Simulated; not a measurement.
Cu$_{3}$Sn (P6_3/mmc), clamped-ion strain scan

The calculation used DFT PBEsol, scalar-relativistic, plane waves, PAW. Cutoff 420 eV, Γ-centred 12×12×10 k-points, Gaussian smearing of 0.15 eV. No spin polarisation. Energies are free energies at this smearing, counted from the undisturbed cell; pressure is positive in compression.

Zero of the scan (relaxed at this level; it needn't be the usual structure):

```xyz
8
Lattice="5.4539 0.0000 0.0000 -2.7269 4.7232 0.0000 0.0000 0.0000 4.2924" Properties=species:S:1:pos:R:3 pbc="T T T"
Cu   -1.4497    3.9858    3.2193
Cu    1.2772    0.7374    1.0731
Cu    2.7269    3.2484    1.0731
Cu    0.0000    1.4748    3.2193
Cu    1.4497    3.9858    3.2193
Cu    4.1767    0.7374    1.0731
Sn    0.0000    3.1488    1.0731
Sn    2.7269    1.5744    3.2193
```

The cell is strained by ε times the Voigt pattern (0, 0, 0, 0, 1, 0) (xx, yy, zz, yz, xz, xy; engineering shear) with fractional coordinates fixed. The cell is metallic on the mesh throughout.

```
      ε  ΔE (meV/atom)
-0.0200            1.0
-0.0100            0.3
 0.0000            0.0
 0.0050            0.1
 0.0075            0.1
 0.0125            0.4
 0.0150            0.6
 0.0175            0.8
```

Q: Predict the stress summed along the pattern (GPa, tension positive) at each point.

A:
```csv
ε,"stress summed along the pattern (GPa, tension positive)"
-0.0200,-1.18
-0.0100,-0.59
0.0000,0.00
0.0050,0.30
0.0075,0.45
0.0125,0.74
0.0150,0.89
0.0175,1.04
```

Time and hardware: 8 of the runs behind this (PBEsol single point; inputs of 8 atoms) needed 12 to 48 s of wall time each (median 38 s), on 2 threads of AMD EPYC 9R45 (Zen 5). Launch command: `dft run input.yaml --threads 2 --pin off --max-ram 5120MiB --backend cpu --events-out ev --progress --plain --runs-dir out`. The hosts were shared with other jobs. The program was a development build.
